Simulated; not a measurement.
# TlNi2S2 (I4/mmm): equation of state

The task here is to estimate one member of a computed series from the others.

Program: an electronic-structure code. Level of theory: DFT r²SCAN, scalar-relativistic, plane waves, PAW. These are calculated values, not measurements.

The runs add the D3(BJ) dispersion term to the functional named.

## The starting structure

Symmetry: I4/mmm, No. 139, tetragonal system. The conventional cell has a = 3.752 Å, b = 3.752 Å, c = 12.598 Å, α = 90.00°, β = 90.00°, γ = 90.00°. Tl (site symmetry 4/mmm) has 8 S at 3.30 Å and 8 Ni at 3.67 Å and 4 Tl at 3.75 Å as nearest neighbours. Around Ni (site symmetry -4m2) lie 4 S at 2.22 Å. Around S (site symmetry 4mm) lie 4 Ni at 2.22 Å.

As a file:

```cif
data_structure
_symmetry_space_group_name_H-M 'I4/mmm'
_symmetry_Int_Tables_number 139
_cell_length_a 3.7518
_cell_length_b 3.7518
_cell_length_c 12.5975
_cell_angle_alpha 90.000
_cell_angle_beta 90.000
_cell_angle_gamma 90.000
_cell_volume 177.32
loop_
_atom_site_label
_atom_site_type_symbol
_atom_site_symmetry_multiplicity
_atom_site_Wyckoff_symbol
_atom_site_fract_x
_atom_site_fract_y
_atom_site_fract_z
_atom_site_occupancy
Tl1 Tl 2 a 0.00000 0.00000 0.00000 1
Ni1 Ni 4 d 0.00000 0.50000 0.25000 1
S1 S 4 e 0.00000 0.00000 0.34475 1
```

An earlier run at r²SCAN left this cell at 17.732 Å³/atom and 0.01 GPa (14×14×14 mesh).

Volume factors to run: 0.980, 1.020, 0.960, 1.040.

The first run:

input.yaml

```yaml
crystal:
  lattice:
    - [-1.8633206861, 1.8633206861, 6.2564799945]
    - [1.8633206861, -1.8633206861, 6.2564799945]
    - [1.8633206861, 1.8633206861, -6.2564799945]
  atoms:
    - { symbol: Tl, position: [0.0, 0.0, 0.0] }
    - { symbol: Ni, position: [0.75, 0.25, 0.5] }
    - { symbol: Ni, position: [0.25, 0.75, 0.5] }
    - { symbol: S, position: [0.3447486261, 0.3447486261, 0.0] }
    - { symbol: S, position: [0.6552513739, 0.6552513739, 0.0] }
basis:
  ecutwfc: 500
  ecutrho_ratio: 4
kpoints:
  mp_grid: { grid: [14, 14, 14] }
hamiltonian:
  xc: r2scan
  dispersion: d3bj
scf:
  occupations: { method: gaussian, width: 0.05 }
output:
  forces: true
  stress: true
  eigenvalues: true
relax:
  f_tol: 0.01
  max_steps: 40
  cell: { stress_tol: 0.1, fix: [volume] }
```

Launch:

```console
dft run input.yaml --threads 4 --pin off --max-ram 10240MiB --backend cpu --events-out ev --progress --plain --runs-dir out
```

Among the steps run: Volume × 0.980; At 1.020 of the relaxed volume; Scaling the volume by 0.960; Volume × 1.040.

One table of the session follows, with a row left open; its other results are not shown here.

It belongs to the step «Energy and pressure against volume». 

| volume (Å³/atom) | energy (meV/atom) | pressure (GPa) |
| --- | --- | --- |
| 17.023 | 5.48 | 2.60 |
| 17.378 | ? | ? |
| 17.732 | 0.00 | 0.01 |
| 18.087 | 1.19 | -1.03 |
| 18.442 | 4.51 | -1.89 |

**Question.** Estimate the row for volume (Å³/atom) = 17.378.

Worked estimate for «energy (meV/atom)». A straight line through the neighbours (17.023, 5.48) and (17.732, 0.00) gives 5.48 + (0.00 − 5.48) × (17.378 − 17.023) / (17.732 − 17.023) = 2.74; a parabola fitted to 3 rows on both sides gives 1.43.

The run gave: energy (meV/atom): 1.31; pressure (GPa): 1.22. In «energy (meV/atom)» the line misses by +1.43 and the parabola by +0.12.

To keep in mind: Warnings in the runs' records: dispersion damping borrowed.

Wall time of the runs with 5 atoms in the input, where recorded: r2SCAN+D3(BJ) fixed-volume relaxation (4 runs), 1.8 to 2 min each; r2SCAN+D3(BJ) single point, 2 min. They ran on 4 threads of Arm Neoverse V1. This isn't a like-for-like benchmark. The hosts were shared with other jobs. The program was a development build.
